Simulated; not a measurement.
**SrCoO3 (Pm-3m): cell relaxations under several functionals from a Python script**

The task is cell relaxations under several functionals, for SrCoO3 (Pm-3m).

Program: an electronic-structure code through its Python package. The levels of theory stand in the script. These are calculated values, not measurements.

### 1 The structure

It takes space group Pm-3m (No. 221, cubic). Conventional cell: a = 3.829 Å, b = 3.829 Å, c = 3.829 Å, α = 90.00°, β = 90.00°, γ = 90.00°. Sr (site symmetry m-3m) is surrounded by 12 O at 2.71 Å. Co (site symmetry m-3m) has 6 O at 1.91 Å in its first shell of neighbours. O (site symmetry 4/mmm) has 2 Co at 1.91 Å and 4 Sr at 2.71 Å in its first shell of neighbours.

No structure file is read: the coordinates are typed or built in the script.

### 2 Script

The input, run_lattice.py:

```python
# -*- coding: utf-8 -*-
"""How the lattice of SrCoO3 depends on the functional."""

import dft
from ase import Atoms
import numpy as np

def edges_and_angles(cell):
    cell = np.asarray(cell)
    a, b, c = np.linalg.norm(cell, axis=1)
    cosines = cell[1] @ cell[2] / (b * c), cell[0] @ cell[2] / (a * c), cell[0] @ cell[1] / (a * b)
    return (a, b, c, *np.degrees(np.arccos(cosines)))


def main():
    atoms = Atoms(
        ["Sr", "Co", "O", "O", "O"],
        scaled_positions=[
            (0.0, 0.0, 0.0),
            (0.5, 0.5, 0.5),
            (0.5, 0.5, 0.0),
            (0.0, 0.5, 0.5),
            (0.5, 0.0, 0.5),
        ],
        cell=[
            (3.8289, 0.0, 0.0),
            (0.0, 3.8289, 0.0),
            (0.0, 0.0, 3.8289),
        ],
        pbc=True,
    )
    atoms.set_initial_magnetic_moments([0.0, 2.5, 0.0, 0.0, 0.0])
    structure = dft.Crystal.from_ase(atoms)

    calc = structure.calculation()
    calc = calc.basis(470).accuracy("low")
    calc = calc.kpoints(9)
    calc = calc.occupations("fermi_dirac")
    calc = calc.spin("collinear")
    calc = calc.scf(tolerance=1e-09).relax(cell=True)

    levels = [("pbesol", "d3bj"), ("pbesol", "none"), ("blyp", "d3bj")]
    print("level            a       b       c    alpha   beta  gamma  V/atom  steps")
    for name, dispersion in levels:
        seen = []
        run = calc.functional(name, dispersion=dispersion).session().plan()
        outcome = run.execute(on_event=lambda e: seen.append(e) if e["event"] == "relax_step" else None)
        cell = outcome.lattice.cell_ang
        label = name if dispersion == "none" else f"{name}+{dispersion}"
        print("{:13s} {:7.4f} {:7.4f} {:7.4f} {:6.2f} {:6.2f} {:6.2f}".format(label, *edges_and_angles(cell)), f"{abs(np.linalg.det(cell)) / len(outcome.lattice.sites):7.3f} {len(seen):5d}")


if __name__ == "__main__":
    main()
```

### 3 The calls as engine input

The engine receives this input (first run):

```yaml
crystal:
  lattice:
    - [3.8289, 0.0, 0.0]
    - [0.0, 3.8289, 0.0]
    - [0.0, 0.0, 3.8289]
  atoms:
    - { symbol: Sr, position: [0.0, 0.0, 0.0], spin: 0.0 }
    - { symbol: Co, position: [0.5, 0.5, 0.5], spin: 2.5 }
    - { symbol: O, position: [0.5, 0.5, 0.0], spin: 0.0 }
    - { symbol: O, position: [0.0, 0.5, 0.5], spin: 0.0 }
    - { symbol: O, position: [0.5, 0.0, 0.5], spin: 0.0 }
accuracy: low
basis:
  ecutwfc: 470.0
kpoints:
  mp_grid:
    grid: [9, 9, 9]
hamiltonian:
  xc: pbesol
  dispersion: d3bj
magnetization:
  spin_polarized: true
scf:
  convergence:
    dr2_threshold: 1.0e-09
  occupations:
    method: fermi_dirac
relax:
  cell: {}
```

### 4 Running it

Run with:

```console
$ python run_lattice.py
```

What it wrote:

```text
level            a       b       c    alpha   beta  gamma  V/atom  steps
DeckWarning: relax.cell: scf.convergence.dr2_threshold = 1e-9 eV is looser than the 5e-10 eV advised for a relaxation that steers and ends on the stress (1e-10 eV for each atom of the cell: 5). What an SCF threshold leaves in a stress goes as its square root, [...]
pbesol+d3bj    3.7503  3.7503  3.7503  90.00  90.00  90.00  10.550     7
pbesol         3.7741  3.7741  3.7741  90.00  90.00  90.00  10.751     5
blyp+d3bj      3.8226  3.8226  3.8226  90.00  90.00  90.00  11.172     4
```

(Warnings from the package without file and line, shortened.)

Wall time 2.9 min (1 thread of Arm Neoverse V1, shared host); peak memory 0.53 GiB.

### 5 What changed from run to run

The engine's inputs for the other runs:

Run 2, against run 1:

```diff
@@ -20 +20 @@
-  dispersion: d3bj
+  dispersion: none
```

Run 3, against run 1:

```diff
@@ -19 +19 @@
-  xc: pbesol
+  xc: blyp
```

### 6 The runs side by side

One row for each of the 3 runs:

| run | functional | dispersion | energy (eV/atom) | final volume (Å³/atom) | pressure (GPa) | moment (μB/cell) | SCF cycles in all | CPU time (s) |
| --- | --- | --- | --- | --- | --- | --- | --- | --- |
| 1 | pbesol | d3bj | -2054.0443 | 10.55 | 0.00 | 2.51 | 71 | 76 |
| 2 | pbesol | none | -2053.8319 | 10.75 | -0.05 | 2.54 | 56 | 58 |
| 3 | blyp | d3bj | -2080.5914 | 11.17 | 0.00 | 2.52 | 36 | 41 |

Energies are free energies F = E - TS of the smeared occupations. Totals hang on method, basis and potentials, so only like runs compare.

### 7 Path of the relaxation of run 1

Step by step:

| step | E - E(step 1) (eV/cell) | largest force component (eV/Å) | pressure (GPa) | volume (Å³) |
| --- | --- | --- | --- | --- |
| 1 | 0.0000 | 0.0000 | -9.78 | 56.13 |
| 2 | -0.0970 | 0.0000 | -3.66 | 53.89 |
| 3 | -0.1107 | 0.0000 | 0.45 | 52.63 |
| 4 | -0.1108 | 0.0000 | -0.02 | 52.77 |
| 5 | -0.1095 | 0.0000 | -0.07 | 52.77 |
| 6 | -0.1095 | 0.0000 | 0.00 | 52.75 |
| 7 | -0.1095 | 0.0000 | 0.00 | 52.75 |

Step 1 is the start. Steps 5, 7 each repeat the geometry before them on a plane-wave basis chosen anew, so the energy can jump there without any move.

|  | before | after | change |
| --- | --- | --- | --- |
| a (Å) | 3.829 | 3.750 | -2.1 % |
| b (Å) | 3.829 | 3.750 | -2.1 % |
| c (Å) | 3.829 | 3.750 | -2.1 % |
| volume (Å³/atom) | 11.23 | 10.55 | -6.0 % |
| shortest distance (Å) | 1.914 | 1.875 | -2.1 % |
| space group (0.01 Å) | Pm-3m | Pm-3m | same |

The run keeps the 48 symmetry operations of the start, so it could not have lowered the symmetry.

### 8 Path of the relaxation of run 3

The steps of the relaxation:

| step | E - E(step 1) (eV/cell) | largest force component (eV/Å) | pressure (GPa) | volume (Å³) |
| --- | --- | --- | --- | --- |
| 1 | 0.0000 | 0.0000 | -0.76 | 56.13 |
| 2 | -0.0007 | 0.0000 | -0.27 | 55.96 |
| 3 | -0.0008 | 0.0000 | 0.00 | 55.86 |
| 4 | -0.0006 | 0.0000 | 0.00 | 55.86 |

Step 1 is the start. Step 4 repeats the geometry before it on a plane-wave basis chosen anew for that cell, so its energy need not be comparable with the rows above.

|  | before | after | change |
| --- | --- | --- | --- |
| a (Å) | 3.829 | 3.823 | -0.2 % |
| b (Å) | 3.829 | 3.823 | -0.2 % |
| c (Å) | 3.829 | 3.823 | -0.2 % |
| volume (Å³/atom) | 11.23 | 11.17 | -0.5 % |
| shortest distance (Å) | 1.914 | 1.911 | -0.2 % |
| space group (0.01 Å) | Pm-3m | Pm-3m | same |

The run keeps the 48 symmetry operations of the start, so it could not have lowered the symmetry.

### 9 What came out

| quantity | value |
| --- | --- |
| runs compared | 3 |
| relaxed volume | 10.55 (pbesol d3bj) to 11.17 Å³/atom (blyp d3bj) |

What this shows: From smallest to largest: PBEsol+D3BJ (10.55 Å³ an atom, -6.0 % against the start), PBEsol (10.75 Å³ an atom, -4.2 % against the start) and BLYP+D3BJ (11.17 Å³ an atom, -0.5 % against the start). The spread is 5.9 % in volume. In run 1, over 4 moves the cell shrank by 6.0 % in volume, and the space group stayed Pm-3m. In run 3, over 2 moves the cell shrank by 0.5 % in volume, and the space group stayed Pm-3m. Notes:
- The magnetic order follows from the starting moments and needn't be the lowest.
- Forces vanish by symmetry, so the ions can't move, and the end may be a saddle.
- BLYP and dispersion corrections can be off by several per cent in the lattices of metals, and by several GPa in the pressure at a fixed cell.
- With one magnetic atom the cell can hold only ferromagnetic order.
- Without a Hubbard U or exact exchange, semilocal functionals often make such 3d compounds metallic or too weakly gapped.
